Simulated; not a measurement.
MnAu:

```xyz
2
Lattice="3.2078 0.0000 0.0000 0.0000 3.2078 0.0000 0.0000 0.0000 3.2078" Properties=species:S:1:pos:R:3 pbc="T T T"
Au    0.0000    0.0000    0.0000
Mn    1.6039    1.6039    1.6039
```

The cell comes from a database or a generator and needn't be the stable form of this composition.

Base run:

| Property | Result |
| --- | --- |
| Program | unnamed code |
| Functional | PBEsol |
| Potentials or basis | all-electron LAPW, scalar-relativistic |
| Cutoff | 252 eV (chosen from the basis error) |
| Basis error allowed | 0.001 eV/atom |
| k mesh | 8 × 8 × 8 |
| Occupations | fermi-dirac, width 0.05 eV |
| Spin | collinear spin, ferromagnetic start |
| Starting moments | [0.0, 4.0] μB |

Its results: pressure -6.0 GPa; net moment 4.06 μB per cell; site moments Au +0.06; Mn +3.94 μB.

Question: The run is repeated on the same cell with these changes: functional from PBEsol to LDA. What comes out?

Answer: Pressure -11.7 GPa; net moment 3.96 μB per cell; site moments Au +0.07; Mn +3.83 μB.

LDA binds more tightly than PBEsol, so the same cell stands under less pressure.

Wall-clock times with 2 atoms in the input: PBEsol band structure, 16 s; LDA band structure, 19 s. They ran on 2 threads of AMD EPYC 7R13 (Zen 3). This isn't a like-for-like benchmark. The hosts were shared, and the program was a development build.
